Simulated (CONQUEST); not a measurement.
The system is FeNi (Tetrataenite).

```
Ni Fe
1.0
     2.53300    0.00000    0.00000
     0.00000    2.53300    0.00000
     0.00000    0.00000    3.58200
Ni Fe
1 1
Direct
  0.50000 0.50000 0.50000
  0.00000 0.00000 0.00000
```

```yaml
Program: CONQUEST 1.3
Task: single point
Functional: PBE
Potentials_or_basis: PseudoDojo NC PBE, DZP, grid cutoff 150 Ha
k_mesh: 10 × 10 × 8
Occupations: fermi-dirac, width 0.05 eV
Spin: collinear spin, ferromagnetic start
Starting_moments: "[1.0, 3.0] μB"
```

On this cell: pressure -0.9 GPa; largest force under 0.003 eV/Å; net moment 3.37 μB per cell; site moments Ni +0.56; Fe +2.81 μB; band gap on the k mesh none (metal or under the smearing width).

The same run follows on a disturbed copy (atoms moved at random, drawn with an rms of 0.05 Å):

```xyz
2
Lattice="2.5330 0.0000 0.0000 0.0000 2.5330 0.0000 0.0000 0.0000 3.5820" Properties=species:S:1:pos:R:3 pbc="T T T"
Ni    1.2391    1.2674    1.7794
Fe    2.5150    0.0087    3.5392
```

Question: What does the disturbed cell give?

Answer: The energy (extrapolated to zero smearing) moves by +2.0 meV/atom; pressure -1.0 GPa; largest force 0.288 eV/Å; net moment 3.37 μB per cell; site moments Ni +0.56; Fe +2.81 μB; band gap on the k mesh none (metal or under the smearing width).

Forces on the atoms (eV/Å):
```
Ni   0.040  0.035 -0.277
Fe  -0.057 -0.020  0.281
```

Stress tensor (GPa, compression positive):
```
-0.75  0.02 -0.05
 0.02 -0.76 -0.04
-0.05 -0.04 -1.46
```

The forces don't sum to zero, so they hold noise of the program's grid.

Caveats: moments can come out somewhat high in this basis; the basis of atomic orbitals isn't converged, which shifts pressures, moduli and gaps.

Run times: two timed runs behind this (PBE single point) needed 4.8 min of wall time each, on one thread of Intel Xeon Platinum 8581C (Emerald Rapids). Launch command: `OMP_NUM_THREADS=1 Conquest`. The hosts were shared with other jobs.
